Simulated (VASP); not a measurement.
# TiSi (Amm2) in VASP: settings compared, part 2 of 2

VASP 6.6.1. Earlier steps stand in the parts before.

### Step 5. Equation of state, PBEsol, 14.98 Å³/atom (volume scaled by 1.02)

Contents of INCAR:

```
PREC = Accurate
ENCUT = 520
EDIFF = 1E-7
ISMEAR = -1
SIGMA = 0.05
LREAL = False
LASPH = True
NELM = 60
ALGO = Normal
ISIF = 2
LWAVE = False
LCHARG = False
GGA = PS
NBANDS = 15
```

Contents of KPOINTS:

```
Automatic mesh
0
Gamma
  7 10 10
```

Contents of POSCAR:

```
TiSi
1.0
    3.8241083359      0.0000000000      0.0000000000
    0.0000000000      1.8186622295      2.1536501613
    0.0000000000     -1.8186622295      2.1536501613
Ti Si
1 1
Direct
    0.0000000000      0.0448360000      0.0448360000
    0.5000000000      0.5566640000      0.5566640000
```

Launch:

```sh
> cat potpaw_PBE.64/Ti_sv/POTCAR potpaw_PBE.64/Si/POTCAR > POTCAR
> mpirun -np 1 vasp_std > vasp.out
```

Run time: 26 s. Hardware: 1 thread of Intel Xeon Platinum 8488C (Sapphire Rapids), shared host; peak memory 0.18 GiB.

Results (log left out):

```yaml
Free_energy: -15.2959 eV
Pressure: -6.9 GPa
Largest_force: 0.036 eV/Å
Band_gap_on_the_k_mesh: none (metal or under the smearing width)
```

Caveat: the PAW data sets were made with another functional, which shifts forces and pressure a little.

### Step 6. Equation of state, PBEsol, 15.27 Å³/atom (volume scaled by 1.04)

INCAR is that of step 5.

KPOINTS is that of step 5.

Contents of POSCAR:

```
TiSi
1.0
    3.8489409040      0.0000000000      0.0000000000
    0.0000000000      1.8304720554      2.1676352944
    0.0000000000     -1.8304720554      2.1676352944
Ti Si
1 1
Direct
    0.0000000000      0.0448360000      0.0448360000
    0.5000000000      0.5566640000      0.5566640000
```

Potentials or basis: VASP PAW PBE potentials, release 64 (Ti_sv, Si).

Launch:

```sh
> cat potpaw_PBE.64/Ti_sv/POTCAR potpaw_PBE.64/Si/POTCAR > POTCAR
> mpirun -np 1 vasp_std > vasp.out
```

Wall time 30 s (1 thread of Intel Xeon Platinum 8488C (Sapphire Rapids), shared host); peak memory 0.18 GiB.

Results (log left out):

```
Free energy            : -15.2667 eV
Pressure               : -9.1 GPa
Largest force          : 0.030 eV/Å
Band gap on the k mesh : none (metal or under the smearing width)
```

Caveat: the PAW data sets were made with another functional, which shifts forces and pressure a little.

### Step 7. Equation of state, PBEsol, 15.57 Å³/atom (volume scaled by 1.06)

INCAR is that of step 6.

KPOINTS is that of step 6.

Contents of POSCAR:

```
TiSi
1.0
    3.8734571121      0.0000000000      0.0000000000
    0.0000000000      1.8421314274      2.1814422609
    0.0000000000     -1.8421314274      2.1814422609
Ti Si
1 1
Direct
    0.0000000000      0.0448360000      0.0448360000
    0.5000000000      0.5566640000      0.5566640000
```

Launch:

```sh
> cat potpaw_PBE.64/Ti_sv/POTCAR potpaw_PBE.64/Si/POTCAR > POTCAR
> mpirun -np 1 vasp_std > vasp.out
```

Wall time 30 s (1 thread of Intel Xeon Platinum 8488C (Sapphire Rapids), shared host); peak memory 0.18 GiB.

Results (log left out):

* Free energy: -15.2299 eV
* Pressure: -11.0 GPa
* Largest force: 0.024 eV/Å
* Band gap on the k mesh: none (metal or under the smearing width)

Caveat: the PAW data sets were made with another functional, which shifts forces and pressure a little.

### Step 8. Equation of state, PBEsol

Potentials or basis: VASP PAW PBE potentials, release 64 (Ti_sv, Si).

No new run: the results of the series are fitted here.

What came out:

- Equilibrium volume: 14.23 Å³/atom
- Bulk modulus at fixed shape and positions: 147 GPa
- Pressure derivative of the bulk modulus: 4.0

Energy against volume, from the lowest point:
```tsv
volume (Å³/atom)	energy (meV/atom)
13.803	5.49
14.097	0.00
14.391	0.31
14.684	5.87
14.978	16.16
15.272	30.72
15.566	49.12
```

Caveat: the cell was scaled at fixed shape and fractional positions, which overstates the stiffness of a crystal with free parameters, most of all of layers and chains; the PAW data sets were made with another functional, which shifts forces and pressure a little.

### Step 9. Equation of state, PBE, 13.80 Å³/atom (volume scaled by 0.94)

Contents of INCAR:

```
SYSTEM = TiSi
PREC = Accurate
ENCUT = 520
EDIFF = 1E-7
ISMEAR = -1
SIGMA = 0.05
LREAL = .FALSE.
LASPH = .TRUE.
NELM = 100
ALGO = Normal
ISIF = 2
LWAVE = .FALSE.
LCHARG = .FALSE.
GGA = PE
NBANDS = 15
```

Contents of KPOINTS:

```
Automatic mesh
0
G
  7 10 10
  0 0 0
```

Contents of POSCAR:

```
TiSi
1.0
    3.7213976681      0.0000000000      0.0000000000
    0.0000000000      1.7698152839      2.0958058675
    0.0000000000     -1.7698152839      2.0958058675
Ti Si
1 1
Direct
    0.0000000000      0.0448360000      0.0448360000
    0.5000000000      0.5566640000      0.5566640000
```

Potentials or basis: VASP PAW PBE potentials, release 64 (Ti_sv, Si).

Launch:

```sh
> cat potpaw_PBE.64/Ti_sv/POTCAR potpaw_PBE.64/Si/POTCAR > POTCAR
> mpirun -np 1 vasp_std > vasp.out
```

Wall time 22 s (1 thread of Intel Xeon 6975P-C (Granite Rapids), shared host); peak memory 0.16 GiB.

It converged, with:

```
Free energy            : -14.2766 eV
Pressure               : 9.3 GPa
Largest force          : 0.064 eV/Å
Band gap on the k mesh : none (metal or under the smearing width)
```

### Step 10. Equation of state, PBE, 14.10 Å³/atom (volume scaled by 0.96)

Contents of INCAR:

```
ALGO = Normal ; EDIFF = 1E-7
ENCUT = 520 ; GGA = PE
ISIF = 2 ; ISMEAR = -1
LASPH = True ; LCHARG = False
LREAL = False ; LWAVE = False
NBANDS = 15 ; NELM = 100
PREC = Accurate ; SIGMA = 0.05
```

Contents of KPOINTS:

```
k-points
0
Gamma
  7 10 10
```

Contents of POSCAR:

```
TiSi
1.0
    3.7476055574      0.0000000000      0.0000000000
    0.0000000000      1.7822791824      2.1105655500
    0.0000000000     -1.7822791824      2.1105655500
Ti Si
1 1
Direct
    0.0000000000      0.0448360000      0.0448360000
    0.5000000000      0.5566640000      0.5566640000
```

Launch:

```sh
> cat potpaw_PBE.64/Ti_sv/POTCAR potpaw_PBE.64/Si/POTCAR > POTCAR
> mpirun -np 1 vasp_std > vasp.out
```

Wall time 30 s (1 thread of Intel Xeon 6975P-C (Granite Rapids), shared host); peak memory 0.18 GiB.

The run converged. Its results:

```yaml
Free_energy: -14.3044 eV
Pressure: 5.8 GPa
Largest_force: 0.058 eV/Å
Band_gap_on_the_k_mesh: none (metal or under the smearing width)
```

### Step 11. Equation of state, PBE, 14.39 Å³/atom (volume scaled by 0.98)

Contents of INCAR:

```
SYSTEM = TiSi
PREC = Accurate
ENCUT = 520
EDIFF = 1E-7
ISMEAR = -1
SIGMA = 0.05
LREAL = .FALSE.
LASPH = .TRUE.
NELM = 80
ALGO = Normal
ISIF = 2
LWAVE = .FALSE.
LCHARG = .FALSE.
GGA = PE
NBANDS = 15
```

Contents of KPOINTS:

```
regular mesh
0
G
  7 10 10
  0 0 0
```

Contents of POSCAR:

```
TiSi
1.0
    3.7734519297      0.0000000000      0.0000000000
    0.0000000000      1.7945711514      2.1251216345
    0.0000000000     -1.7945711514      2.1251216345
Ti Si
1 1
Direct
    0.0000000000      0.0448360000      0.0448360000
    0.5000000000      0.5566640000      0.5566640000
```

Launch:

```sh
> cat potpaw_PBE.64/Ti_sv/POTCAR potpaw_PBE.64/Si/POTCAR > POTCAR
> mpirun -np 1 vasp_std > vasp.out
```

It took 26 s on 1 thread of Intel Xeon 6975P-C (Granite Rapids), shared host; peak memory 0.17 GiB.

The run converged. Its results:

- Free energy: -14.3201 eV
- Pressure: 2.7 GPa
- Largest force: 0.051 eV/Å
- Band gap on the k mesh: none (metal or under the smearing width)

### Step 12. Equation of state, PBE, 14.98 Å³/atom (volume scaled by 1.02)

Contents of INCAR:

```
SYSTEM = TiSi
PREC     = Accurate       ! precision mode
ENCUT    = 520            ! plane-wave cutoff, eV
EDIFF    = 1E-7           ! SCF threshold, eV
ISMEAR   = -1             ! smearing method
SIGMA    = 0.05           ! smearing width, eV
LREAL    = .False.        ! projectors in reciprocal space
LASPH    = .True.         ! aspherical terms in the spheres
NELM     = 100            ! most SCF steps
ALGO     = Normal         ! electronic algorithm
ISIF     = 2              ! what is computed and relaxed
LWAVE    = .False.        ! write WAVECAR
LCHARG   = .False.        ! write CHGCAR
GGA      = PE             ! functional
NBANDS   = 15             ! bands
```

Contents of KPOINTS:

```
regular mesh
0
Gamma
  7 10 10
  0 0 0
```

Contents of POSCAR:

```
TiSi
1.0
    3.8241083359      0.0000000000      0.0000000000
    0.0000000000      1.8186622295      2.1536501613
    0.0000000000     -1.8186622295      2.1536501613
Ti Si
1 1
Direct
    0.0000000000      0.0448360000      0.0448360000
    0.5000000000      0.5566640000      0.5566640000
```

Potentials or basis: VASP PAW PBE potentials, release 64 (Ti_sv, Si).

Launch:

```sh
> cat potpaw_PBE.64/Ti_sv/POTCAR potpaw_PBE.64/Si/POTCAR > POTCAR
> mpirun -np 1 vasp_std > vasp.out
```

Run time: 23 s. Hardware: 1 thread of Intel Xeon 6975P-C (Granite Rapids), shared host; peak memory 0.18 GiB.

Results (log left out):

```
Free energy            : -14.3193 eV
Pressure               : -2.8 GPa
Largest force          : 0.038 eV/Å
Band gap on the k mesh : none (metal or under the smearing width)
```

### Step 13. Equation of state, PBE, 15.27 Å³/atom (volume scaled by 1.04)

Contents of INCAR:

```
SYSTEM = TiSi
ALGO     = Normal         ! electronic algorithm
EDIFF    = 1E-7           ! SCF threshold, eV
ENCUT    = 520            ! plane-wave cutoff, eV
GGA      = PE             ! functional
ISIF     = 2              ! what is computed and relaxed
ISMEAR   = -1             ! smearing method
LASPH    = .TRUE.         ! aspherical terms in the spheres
LCHARG   = .FALSE.        ! write CHGCAR
LREAL    = .FALSE.        ! projectors in reciprocal space
LWAVE    = .FALSE.        ! write WAVECAR
NBANDS   = 15             ! bands
NELM     = 60             ! most SCF steps
PREC     = Accurate       ! precision mode
SIGMA    = 0.05           ! smearing width, eV
```

Contents of KPOINTS:

```
k-points
0
G
  7 10 10
  0 0 0
```

Contents of POSCAR:

```
TiSi
1.0
    3.8489409040      0.0000000000      0.0000000000
    0.0000000000      1.8304720554      2.1676352944
    0.0000000000     -1.8304720554      2.1676352944
Ti Si
1 1
Direct
    0.0000000000      0.0448360000      0.0448360000
    0.5000000000      0.5566640000      0.5566640000
```

Launch:

```sh
> cat potpaw_PBE.64/Ti_sv/POTCAR potpaw_PBE.64/Si/POTCAR > POTCAR
> mpirun -np 1 vasp_std > vasp.out
```

Wall time 25 s (1 thread of Intel Xeon 6975P-C (Granite Rapids), shared host); peak memory 0.18 GiB.

Results (log left out):

```yaml
Free_energy: -14.3049 eV
Pressure: -5.1 GPa
Largest_force: 0.032 eV/Å
Band_gap_on_the_k_mesh: none (metal or under the smearing width)
```

### Step 14. Equation of state, PBE, 15.57 Å³/atom (volume scaled by 1.06)

Contents of INCAR:

```
ALGO     = Normal         # electronic algorithm
EDIFF    = 1E-7           # SCF threshold, eV
ENCUT    = 520            # plane-wave cutoff, eV
GGA      = PE             # functional
ISIF     = 2              # what is computed and relaxed
ISMEAR   = -1             # smearing method
LASPH    = True           # aspherical terms in the spheres
LCHARG   = False          # write CHGCAR
LREAL    = False          # projectors in reciprocal space
LWAVE    = False          # write WAVECAR
NBANDS   = 15             # bands
NELM     = 80             # most SCF steps
PREC     = Accurate       # precision mode
SIGMA    = 0.05           # smearing width, eV
```

Contents of KPOINTS:

```
k-points
0
Gamma
  7 10 10
```

Contents of POSCAR:

```
TiSi
1.0
    3.8734571121      0.0000000000      0.0000000000
    0.0000000000      1.8421314274      2.1814422609
    0.0000000000     -1.8421314274      2.1814422609
Ti Si
1 1
Direct
    0.0000000000      0.0448360000      0.0448360000
    0.5000000000      0.5566640000      0.5566640000
```

Launch:

```sh
> cat potpaw_PBE.64/Ti_sv/POTCAR potpaw_PBE.64/Si/POTCAR > POTCAR
> mpirun -np 1 vasp_std > vasp.out
```

Wall time 28 s (1 thread of Intel Xeon 6975P-C (Granite Rapids), shared host); peak memory 0.18 GiB.

It converged, with:

| Item | Value |
| --- | --- |
| Free energy | -14.2824 eV |
| Pressure | -7.2 GPa |
| Largest force | 0.026 eV/Å |
| Band gap on the k mesh | none (metal or under the smearing width) |

### Step 15. Equation of state, PBE

Potentials or basis: VASP PAW PBE potentials, release 64 (Ti_sv, Si).

This step only gathers the single runs of the series.

Results:

```
Equilibrium volume                        : 14.67 Å³/atom
Bulk modulus at fixed shape and positions : 136 GPa
Pressure derivative of the bulk modulus   : 4.1
```

Energy against volume, from the lowest point:
```tsv
volume (Å³/atom)	energy (meV/atom)
13.803	24.04
14.097	10.13
14.391	2.30
14.684	0.00
14.978	2.69
15.272	9.88
15.566	21.14
```

Caveat: the cell was scaled at fixed shape and fractional positions, which overstates the stiffness of a crystal with free parameters, most of all of layers and chains.
